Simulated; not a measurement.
# CuWO4 (P-1) in the unnamed code: single point with HSE06

Aim: the single point of CuWO4 with HSE06.

All numbers are computed with the unnamed code; they aren't measurements. Logs are shortened: lines on timing, memory, paths and dates and some standing lists are left out, and cuts for length are marked.

**Experimental background.**

“Optical absorption of divalent metal tungstates: Correlation between the band-gap energy and the cation ionic radius”, 2008, arxiv:0807.2115 reports, for a bulk crystal of CuWO4 at 300 K: band gap 2.3 eV (optical).

The results are compared with them further down.

## Step 1: Starting point

The typed cell holds 12 atoms: a = 4.696 Å, b = 4.874 Å, c = 5.829 Å, α = 88.37°, β = 82.79°, γ = 87.56°.

## Step 2: Single point, HSE06

input reads:

```
crystal:
  lattice:
    - [4.6964, 0.0, 0.0]
    - [0.2074845662, 4.8691813598, 0.0]
    - [0.7315390857, 0.1347758051, 5.7810405412]
  atoms:
    - { symbol: W, position: [0.9834, 0.267, 0.8255] }
    - { symbol: W, position: [0.0166, 0.733, 0.1745] }
    - { symbol: Cu, position: [0.5038, 0.2362, 0.3379] }
    - { symbol: Cu, position: [0.4962, 0.7638, 0.6621] }
    - { symbol: O, position: [0.2155, 0.0512, 0.0964] }
    - { symbol: O, position: [0.7845, 0.9488, 0.9036] }
    - { symbol: O, position: [0.2707, 0.0956, 0.6141] }
    - { symbol: O, position: [0.7293, 0.9044, 0.3859] }
    - { symbol: O, position: [0.7757, 0.4324, 0.1231] }
    - { symbol: O, position: [0.2243, 0.5676, 0.8769] }
    - { symbol: O, position: [0.7519, 0.4171, 0.6444] }
    - { symbol: O, position: [0.2481, 0.5829, 0.3556] }
hamiltonian:
  xc: hse06
  pseudopotentials: { kind: paw }
kpoints:
  mp_grid: { grid: [4, 4, 4] }
scf:
  occupations: { method: fermi_dirac, width: 0.05 }
output:
  forces: true
  stress: true
  eigenvalues: true
```

Potentials or basis: unnamed-code PAW.

The program printed:

```text
Warning: output.stress: scf.convergence.dr2_threshold = 1e-7 eV (the SCF's general default) is looser than the 1.2e-9 eV advised for a printed stress (1e-10 eV for each atom of the cell: 12). What an SCF threshold leaves in a stress goes as its square root, and in the free energy as the threshold itself, and one threshold admits the most on a small cell: of the crystals measured, under no hybrid functional and no lock of the moments, on runs that ended without the residual-converged pass, on stresses that held no estimate of that error, the worst erred by over 100 MPa in a component at 1e-7 eV an atom and by under 5 at 1e-10. Set scf.convergence.dr2_threshold to 1.2e-9 eV or tighter. The threshold is an SCF's pass mark: one that does not reach it within its budget of iterations ends unconverged, or closes short of it on a stop that the run arms, and scf.convergence.dr2_threshold's page says what that costs each kind of run
Warning: output.stress: scf.exx.energy_threshold = 1e-6 eV is looser than the 1.2e-7 eV advised for a stress under a hybrid functional (1e-8 eV for each atom of the cell: 12). Every SCF of the exchange loop can meet its threshold on dr2 while the loop round them stops early: no threshold on dr2 bounds what that leaves in the stress. Set scf.exx.energy_threshold to 1.2e-7 eV or tighter. The threshold is the loop's pass mark: a loop that does not reach it within its budget of cycles ends unconverged, and scf.exx.energy_threshold's page has the law
GPUs: using 1 of 1 available (devices: 1).
Engine: dft, x86_64-unknown-linux-gnu
Pseudopotentials: kind: paw
Pseudopotential: W, paw, valence charge 14, recommended cutoff 420 eV (normal), W.paw
Pseudopotential: Cu, paw, valence charge 19, recommended cutoff 420 eV (normal), Cu.paw
Pseudopotential: O, paw, valence charge 6, recommended cutoff 420 eV (normal), O.paw
Functional definition: HSE06
  parameter a = 0.25
  parameter omega = 0.11/bohr
  exchange = pbe_x - a*pbe_x_sr(omega) + a*exact_x_sr(omega)
  correlation = pbe_c
device memory: the entry about to start is reckoned to put 2.0 GiB on a device that reports 61.4 GiB free (of which the cap on the GPU budget leaves the run 18.0 GiB)
GPU FFT provider: cuFFT
GPU libraries: cuBLAS 13.8.2, cuFFT 12.4.0, cuSOLVER 12.3.4
Crystal: 12 atoms, lattice volume = 132.199 Å³
Basis set: ecut = 420 eV, 2573 PW (Γ), exchange–correlation on 64×72×80 points (8 copies of the dense FFT grid, shifted against one another)
Bands: 69, of which v1, the nominal top of the filled ones, is band 57 counted from 1 (56 counted from 0)
Symmetry: 2 space group operations
Space group: P-1 (ITA 2), of the structure as read, at distance tolerance 5.1e-5 Å
k-points: 36 of 64
Non-local potential: W, projectors of the file, l = 0: 3, l = 1: 2, l = 2: 2, l = 3: 1
Non-local potential: Cu, projectors of the file, l = 0: 3, l = 1: 2, l = 2: 3, l = 3: 1
Non-local potential: O, projectors of the file, l = 0: 2, l = 1: 2, l = 2: 1
PAW form: soft (Blöchl's): semilocal exchange-correlation on the pseudo side does not see the compensation charge
PAW frozen core: W, regenerated for the run's functional, and the local potential with it (the file was generated under x = pbe(κ = 0.804, μ = 0.2195149727645171), c = pbe(β = 0.06672455060314922))
PAW frozen core: Cu, regenerated for the run's functional, and the local potential with it (the file was generated under x = pbe(κ = 0.804, μ = 0.2195149727645171), c = pbe(β = 0.06672455060314922))
PAW frozen core: O, regenerated for the run's functional, and the local potential with it (the file was generated under x = pbe(κ = 0.804, μ = 0.2195149727645171), c = pbe(β = 0.06672455060314922))
PAW one-centre angular grid: W, 590 points (default); XC on 64 Gauss nodes
PAW one-centre angular grid: Cu, 590 points (default); XC on 64 Gauss nodes
PAW one-centre angular grid: O, 110 points (default); XC on 96 Gauss nodes
Initial density: superposition of atomic densities (neutral atoms: chi_scale 0, normalization atom), corrected by the library's trained network
Initial wavefunctions: pseudopotential atomic-orbital guess
GPU buffer pool allocated for 46080 grid points (all kernels)
GPU transforms: local potential and band sums: pruned to the plane-wave sphere, on 32×36×40
Functional: x = pbe(κ = 0.804, μ = 0.2195149727645171), c = pbe(β = 0.06672455060314922), warm-up for x = pbe(κ = 0.804, μ = 0.2195149727645171) + 0.25 (exact − pbe) at short range (hse, ω = 0.20786987370883472 Å⁻¹), c = pbe(β = 0.06672455060314922); HSE06 as pw.x's `hse` composes it (authors' and Libxc's form: `xc: wpbeh`)
[... 71 lines left out ...]
SCF iter   1: F=—  HF=-38554.754665 eV  |F-HF|=—  |Δ(HF+E_count)|=         —  Δρ=5.36e-6  dr2=1.91e-8  ethr=1.07e-9  ⟨swp⟩=8.3  Hψ=5666  notcnv=0
SCF iter   2: F=—  HF=-38554.754665 eV  |F-HF|=—  |Δ(HF+E_count)|=   1.24e-8  Δρ=3.61e-6  dr2=9.95e-9  ethr=1.37e-11  ⟨swp⟩=5.2  Hψ=6872  notcnv=0  defer=8
SCF iter   3: F=—  HF=-38554.754665 eV  |F-HF|=—  |Δ(HF+E_count)|=  1.46e-10  Δρ=2.33e-6  dr2=3.78e-9  ethr=7.92e-12  ⟨swp⟩=4.2  Hψ=5088  notcnv=0  defer=20
SCF iter   4: F=—  HF=-38554.754665 eV  |F-HF|=—  |Δ(HF+E_count)|=  4.95e-10  Δρ=1.30e-6  dr2=1.53e-9  ethr=4.10e-12 (applied; sched 3.10e-12)  ⟨swp⟩=4.3  Hψ=5868  notcnv=0  defer=15
SCF iter   5: F=-38554.754665 eV  HF=-38554.754665 eV  |F-HF|=6.55e-11  |Δ(HF+E_count)|=  2.69e-10  Δρ=2.97e-7  dr2=1.21e-10  ethr=3.36e-12 (applied; sched 1.22e-12)  ⟨swp⟩=4.1  Hψ=4812  notcnv=0  defer=11
SCF 4 converged in 5 iterations: F = -38554.754665 eV  dr2 = 1.21e-10
  Residual-converged pass: ⟨swp⟩=3.1  Hψ=6184  notcnv=0  max |occ|·‖R‖ = 2.7e-7 eV (tolerance 2.7e-7 eV)  dr2=1.11e-10  dr2_onsite=9.14e-12  max |Δocc| = 2.2e-13
hybrid outer 3: dexx = +2.598e-8 eV, tail = 4.45e-10 eV, Δε = 2.69e-4 eV (about 1.79e-5 eV left of the loop's levels), ΔF = 4.64e-4 eV/Å (tail 1.21e-4)
hybrid SCF converged: 3 outer / 24 inner (+16 warm-up), last move |dexx| = 2.60e-8 eV, tail = 4.45e-10 eV
Stability not checked: this state was not tested for a lower state beside it, because the functional holds exact exchange (a hybrid, or Hartree-Fock), whose exchange loop this test does not read (fock_operator; see scf.lower_state_search)
Free energy (F): -38554.754665 eV
Frozen-core exchange: fock
Harris-Foulkes:  -38554.754665 eV  (|F-HF|=6.55e-11)
Internal energy: -38554.733781 eV  (E = F + TS)
E sigma→0 (E₀):  -38554.744223 eV
Entropy (-TS):   -0.020885 eV (-1.740 meV/atom)
Fermi energy:    9.889036 eV
--- Per-component energies (eV) ---
  E_band       = -1681.840965
  E_kinetic    = 2889.564060
  E_local      = -15019.314743  (includes V_loc(G=0)·N_el)
  E_nonlocal   = 1170.742073
  E_hartree    = 6239.343689
  E_xc         = -1034.036928
  E_vxc        = -1151.380356  (∫ρ·V_xc dr)
  E_exx        = -451.575853  (= α·E_x^exact, valence–valence)
  E_paw        = -21527.680478  (= ΣΔE_a)
  E_vpaw       = -1147.006873  (= ΣTr[D̂ρ^β])
  E_aug_tail   = 0.019785  (compensation charges beyond the density's cutoff)
  E_ewald      = -10815.285895
  E_core_change = -6.509487  (= ΣΔE_core)
  E_smearing   = -0.020885  (= −TS)
  E_closure    = -0.000003  (closes the sum)
  Σ components = -38554.754665   (vs F -38554.754665, Δ=0.00e0)
--- Forces (eV/Å), atoms counted from 1 ---
  atom   1  W     -0.03988969    -3.10899738     0.28751127
  atom   2  W      0.03988969     3.10899738    -0.28751127
  atom   3  Cu    -0.42177616     0.86765555    -0.25006032
  atom   4  Cu     0.42177616    -0.86765555     0.25006032
  atom   5  O     -0.94920504    -0.83147245    -0.08820253
  atom   6  O      0.94920504     0.83147245     0.08820253
  atom   7  O     -0.49313558     0.50943331     0.53907898
  atom   8  O      0.49313558    -0.50943331    -0.53907898
  atom   9  O      0.45720871    -0.23818002    -0.59749911
  atom  10  O     -0.45720871     0.23818002     0.59749911
  atom  11  O     -0.29599303     0.98727515    -0.25154794
  atom  12  O      0.29599303    -0.98727515     0.25154794
  max |Σ_I F_I| component: 0.00e0 eV/Å
--- Stress (GPa, compression-positive) ---
       -0.827212      -0.304821       3.571054
       -0.304820      -2.094073       0.266584
        3.571054       0.266584       0.707558
  P = ⅓ Tr σ = -0.7379 GPa (-7.379 kbar)
--- Band table (eV; the first three rows and the last of 36) ---
  k-point 0: bands = ["-108.1088", "-108.1083", "-69.5552", "-69.5440", "-64.1864", "-64.1839", "-64.1427", "-64.1409", "-63.3757", "-63.3751", "-32.6440", "-32.5864", "-32.5340", "-32.3785", "-32.3678", "-32.3128", "-12.1073", "-10.9083", "-10.6883", "-10.6229", "-10.4792", "-10.2749", "-9.7513", "-9.4541", "1.4103", "1.7413", "2.0856", "2.4485", "2.5968", "2.8987", "3.3665", "3.5921", "3.6656", "3.9911", "4.2474", "4.6125", "4.7544", "4.9601", "5.2820", "5.3630", "5.6636", "5.8999", "6.1775", "6.2366", "6.2862", "6.5114", "6.5849", "6.8686", "6.8763", "7.0046", "7.1390", "7.5719", "7.5814", "7.8650", "7.9291", "8.5150", "9.5658", "9.7787", "13.0204", "13.3430", "13.6226", "13.8635", "14.0233", "14.7435", "16.0462", "17.3867", "17.7418", "18.0254", "18.5147"]
  k-point 1: bands = ["-108.1088", "-108.1083", "-69.5552", "-69.5440", "-64.1863", "-64.1840", "-64.1427", "-64.1409", "-63.3757", "-63.3751", "-32.6426", "-32.5872", "-32.5337", "-32.3794", "-32.3676", "-32.3132", "-11.9858", "-10.9949", "-10.8937", "-10.5798", "-10.4518", "-10.2182", "-9.7346", "-9.4459", "1.6289", "1.9142", "2.1297", "2.3323", "2.5617", "3.1119", "3.2509", "3.4194", "3.5979", "3.8728", "4.2370", "4.4722", "4.7440", "5.0777", "5.3450", "5.5265", "5.7052", "5.7538", "6.0171", "6.1928", "6.2383", "6.4775", "6.5679", "6.7357", "6.8801", "7.0439", "7.2005", "7.3806", "7.6696", "7.8083", "8.0459", "8.4933", "9.5874", "10.0773", "13.0015", "13.1406", "13.6659", "13.8354", "14.2649", "14.5799", "16.6547", "17.2215", "17.4322", "18.1313", "18.5314"]
  k-point 2: bands = ["-108.1088", "-108.1083", "-69.5552", "-69.5440", "-64.1863", "-64.1841", "-64.1427", "-64.1409", "-63.3757", "-63.3751", "-32.6412", "-32.5881", "-32.5334", "-32.3803", "-32.3675", "-32.3137", "-11.7922", "-11.2828", "-10.8838", "-10.5865", "-10.4358", "-10.1855", "-9.7186", "-9.4379", "1.9891", "2.1153", "2.2195", "2.2508", "2.7156", "2.7506", "2.8850", "3.2341", "3.7472", "3.8623", "4.4111", "4.6619", "4.8954", "4.9412", "5.1117", "5.4702", "5.6539", "5.8611", "5.9294", "6.0139", "6.2166", "6.3534", "6.5600", "6.6800", "6.7999", "7.1374", "7.2317", "7.3442", "7.7780", "7.8221", "8.0904", "8.4381", "9.6097", "10.3721", "12.7679", "13.2271", "13.6716", "13.9444", "14.2920", "14.4547", "16.8963", "17.4267", "17.7908", "17.9771", "18.1686"]
  k-point 35: bands = ["-108.1088", "-108.1084", "-69.5515", "-69.5477", "-64.1862", "-64.1841", "-64.1426", "-64.1413", "-63.3761", "-63.3748", "-32.6561", "-32.6066", "-32.5009", "-32.4179", "-32.3399", "-32.3073", "-11.2995", "-11.1566", "-10.9184", "-10.7384", "-10.4983", "-10.2909", "-9.8274", "-9.6463", "1.6134", "1.8452", "2.1413", "2.2654", "2.7378", "2.8501", "3.1436", "3.4633", "3.7806", "4.1613", "4.5454", "4.7187", "4.8405", "5.0018", "5.2337", "5.3626", "5.6505", "5.7758", "6.0242", "6.1667", "6.1681", "6.2857", "6.6274", "6.7282", "6.9199", "7.0102", "7.1996", "7.3489", "7.6916", "7.7680", "8.1631", "8.2335", "9.6220", "9.8605", "13.1787", "13.1861", "13.6043", "13.8681", "14.0628", "14.3755", "16.6248", "16.7111", "18.4646", "18.8376", "20.0925"]
```

Run time: 86 s. Hardware: 1 × NVIDIA H100 80GB HBM3 with 2 threads of AMD EPYC 7R13 (Zen 3), shared host; peak memory 3.8 GiB.

Results:

```
Free energy            : -38554.7547 eV
Pressure               : -0.7 GPa
Largest force          : 3.123 eV/Å
Band gap on the k mesh : none (metal or under the smearing width)
```

Forces in eV/Å, atoms in the order of the input:
```
W   -0.040 -3.109  0.288
W    0.040  3.109 -0.288
Cu  -0.422  0.868 -0.250
Cu   0.422 -0.868  0.250
O   -0.949 -0.831 -0.088
O    0.949  0.831  0.088
O   -0.493  0.509  0.539
O    0.493 -0.509 -0.539
O    0.457 -0.238 -0.597
O   -0.457  0.238  0.597
O   -0.296  0.987 -0.252
O    0.296 -0.987  0.252
```

Stress tensor (GPa, compression positive):
```
-0.83 -0.30  3.57
-0.30 -2.09  0.27
 3.57  0.27  0.71
```

Caveat: the pressure holds a Pulay correction of +0.6 GPa for the finite cutoff; the run has no spin polarisation; the PAW data sets come from PBE, with cores solved anew for the run's functional, which leaves a small shift of forces and pressure; forces of over 1 eV/Å show positions far from the minimum, so gaps and moduli don't describe the material at rest; the thresholds are loose for stress. The run has no spin-orbit coupling, so splittings on W are missing.

## Step 3: How close it comes

Step 2. Measured gap of CuWO4: 2.3 eV (optical; 300 K; “Optical absorption of divalent metal tungstates: Correlation between the band-gap energy and the cation ionic radius”, 2008, arxiv:0807.2115). This calculation gives 0.00 eV (-2.30 eV). So large a miss can be the level of theory's own, or it may mean another phase, state or a wrong row. Spin-orbit coupling on W is left out. The value is that of HSE06 on a finite k mesh, which can miss the band edges, without temperature or zero-point motion.
